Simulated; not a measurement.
Input for the program (plane-wave DFT, PAW):

```yaml
crystal:
  lattice:
    - [4.03788, 0.0, 0.0]
    - [0.0, 4.03788, 0.0]
    - [0.0, 0.0, 4.03788]
  atoms:
    - { symbol: Zr, position: [0.0, 0.0, 0.0] }
    - { symbol: Pt, position: [0.0, 0.5, 0.5] }
    - { symbol: Pt, position: [0.5, 0.0, 0.5] }
    - { symbol: Pt, position: [0.5, 0.5, 0.0] }
basis:
  ecutwfc: 420
kpoints:
  mp_grid: { grid: [10, 10, 10] }
hamiltonian:
  xc: pbesol
scf:
  occupations: { method: gaussian, width: 0.1 }
output:
  forces: true
  stress: true
  eigenvalues: true
  populations: true
```

It can be run as
```bash
dft run input.yaml --threads 1 --pin off --backend cpu --events-out ev --progress --plain --runs-dir out  # memory cap (--max-ram) not shown
```

All numbers below come from an electronic-structure code, DFT PBEsol, scalar-relativistic, plane waves, PAW.

Part of what the program printed, abridged:

```
Pseudopotentials: kind: paw
Pseudopotential: Zr, paw, valence charge 12, recommended cutoff 420 eV (normal)
Pseudopotential: Pt, paw, valence charge 18, recommended cutoff 420 eV (normal)
Functional definition: PBEsol
Crystal: 4 atoms, lattice volume = 65.836 Å³
Basis set: ecut = 420 eV, 1309 PW (Γ), exchange–correlation on 54×54×54 points (8 copies of the dense FFT grid, shifted against one another)
Bands: 40, of which v1, the nominal top of the filled ones, is band 33 counted from 1 (32 counted from 0)
Symmetry: 48 space group operations
Space group: Pm-3m (ITA 221), of the structure as read, at distance tolerance 4.0e-5 Å
k-points: 56 of 1000
Initial density: superposition of atomic densities (neutral atoms: chi_scale 0, normalization atom), corrected by the library's trained network
Initial wavefunctions: pseudopotential atomic-orbital guess
Functional: x = pbesol(κ = 0.804, μ = 0.12345679), c = pbesol(β = 0.046)
SCF iter   1: F=—  HF=-41284.276965 eV  |F-HF|=—  |Δ(HF+E_count)|=         —  Δρ=6.12e-3  dr2=1.09e-2  ethr=1.77e-3  ⟨swp⟩=5.3  Hψ=7340  notcnv=0
SCF iter   2: F=—  HF=-41284.277263 eV  |F-HF|=—  |Δ(HF+E_count)|=   2.98e-4  Δρ=3.26e-3  dr2=3.25e-3  ethr=1.65e-5  ⟨swp⟩=2.1  Hψ=3432  notcnv=0
SCF iter   3: F=—  HF=-41284.276375 eV  |F-HF|=—  |Δ(HF+E_count)|=   8.88e-4  Δρ=3.51e-4  dr2=7.13e-5  ethr=4.93e-6  ⟨swp⟩=2.0  Hψ=3213  notcnv=0
SCF iter   4: F=—  HF=-41284.276430 eV  |F-HF|=—  |Δ(HF+E_count)|=   5.43e-5  Δρ=1.20e-4  dr2=7.11e-6  ethr=1.08e-7  ⟨swp⟩=2.0  Hψ=2764  notcnv=0
SCF iter   5: F=—  HF=-41284.276429 eV  |F-HF|=—  |Δ(HF+E_count)|=   1.58e-7  Δρ=2.14e-5  dr2=4.49e-7  ethr=1.08e-8  ⟨swp⟩=1.6  Hψ=2525  notcnv=0
SCF iter   6: F=-41284.276429 eV  HF=-41284.276429 eV  |F-HF|=1.08e-8  |Δ(HF+E_count)|=   1.13e-7  Δρ=5.68e-6  dr2=2.15e-8  ethr=1.52e-10  ⟨swp⟩=7.1  Hψ=8722  notcnv=0
SCF 1 converged in 6 iterations: F = -41284.276429 eV  dr2 = 2.15e-8
SCF converged after 6 iterations
Free energy (F): -41284.276429 eV
Harris-Foulkes:  -41284.276429 eV  (|F-HF|=1.08e-8)
Internal energy: -41284.273659 eV  (E = F + TS)
E sigma→0 (E₀):  -41284.275044 eV
Entropy (-TS):   -0.002770 eV (-0.693 meV/atom)
Fermi energy:    21.755033 eV
--- Per-component energies (eV) ---
  E_band       = -538.000629
  E_kinetic    = 2247.567070
  E_local      = -5414.730097  (includes V_loc(G=0)·N_el)
  E_nonlocal   = 686.222504
  E_hartree    = 1998.910864
  E_xc         = -943.799525
  E_vxc        = -1100.579922  (∫ρ·V_xc dr)
  E_paw        = -30848.203700  (= ΣΔE_a)
  E_vpaw       = -954.305035  (= ΣTr[D̂ρ^β])
  E_aug_tail   = 0.000641  (compensation charges beyond the density's cutoff)
  E_ewald      = -9011.268080
  E_core_change = 1.026664  (= ΣΔE_core)
  E_smearing   = -0.002770  (= −TS)
--- Forces (eV/Å), atoms counted from 1 ---
  atom   1  Zr     0.00000000     0.00000000     0.00000000
  atom   2  Pt     0.00000000     0.00000000     0.00000000
  atom   3  Pt     0.00000000     0.00000000     0.00000000
  atom   4  Pt     0.00000000     0.00000000     0.00000000
--- Stress (GPa, compression-positive) ---
       -7.096463       0.000000       0.000000
        0.000000      -7.096463       0.000000
        0.000000       0.000000      -7.096463
  P = ⅓ Tr σ = -7.0965 GPa (-70.965 kbar)
--- Band table (eV; the first three rows and the last of 56) ---
  k-point 0: bands = ["-77.5144", "-77.4929", "-77.4929", "-31.8019", "-31.8019", "-31.8019", "-31.6916", "-31.6916", "-31.6916", "-31.5491", "-31.5491", "-31.5491", "-28.2338", "-6.2784", "-6.2784", "-6.2784", "11.8199", "14.5010", "14.5010", "14.7779", "15.0619", "15.0619", "15.0619", "17.7999", "17.7999", "17.7999", "19.6181", "19.6181", "20.5685", "21.1104", "21.1104", "21.1104", "23.1192", "23.1192", "23.1192", "23.6976", "23.6976", "25.2916", "25.2916", "25.2916"]
  k-point 1: bands = ["-77.5140", "-77.4934", "-77.4929", "-31.7988", "-31.7988", "-31.7974", "-31.6925", "-31.6925", "-31.6918", "-31.5547", "-31.5514", "-31.5514", "-28.2325", "-6.2874", "-6.2797", "-6.2797", "11.9512", "14.5699", "14.6040", "14.8538", "15.1112", "15.1439", "15.1439", "17.7218", "17.8521", "17.8521", "19.5224", "19.6304", "20.4635", "20.6711", "20.6711", "21.1107", "22.2400", "23.1758", "23.1758", "23.6240", "23.9745", "25.2727", "25.5006", "25.5006"]
  k-point 2: bands = ["-77.5126", "-77.4947", "-77.4929", "-31.7899", "-31.7899", "-31.7846", "-31.6952", "-31.6952", "-31.6924", "-31.5706", "-31.5576", "-31.5576", "-28.2292", "-6.3108", "-6.2830", "-6.2830", "12.3340", "14.7453", "14.9015", "15.0723", "15.2551", "15.3872", "15.3872", "17.5036", "17.9930", "17.9930", "19.2490", "19.6482", "19.8104", "19.8104", "20.1621", "20.8574", "21.1116", "22.9014", "22.9014", "23.4219", "23.9004", "25.2261", "26.2570", "26.2570"]
  k-point 55: bands = ["-77.5001", "-77.5001", "-77.5001", "-31.8208", "-31.8105", "-31.8105", "-31.8105", "-31.6110", "-31.6110", "-31.6110", "-31.5292", "-31.5292", "-28.2271", "-6.3196", "-6.3196", "-6.3196", "14.2571", "14.2571", "14.2571", "15.0331", "17.1653", "17.1653", "17.1653", "17.8364", "17.8364", "17.8364", "18.2439", "18.2439", "20.3918", "20.6684", "20.6684", "20.6684", "21.2425", "21.2425", "21.2425", "22.9520", "22.9520", "22.9520", "24.5547", "24.5547"]
--- Löwdin populations: 4 sites ---
  site symbol q [e]
     0     Zr     11.8762
     1     Pt     17.8553
     2     Pt     17.8553
     3     Pt     17.8553
  spilling = 0.008451 (of n_electrons = 66.000000)
```

The calculation finished and met its thresholds.

Spin–orbit coupling is left out, which can shift energies with elements as heavy as these.

Timing: the PBEsol single point behind this (4 atoms in its input) needed 6.5 s of wall time on one thread (processor not recorded). The program was a development build.
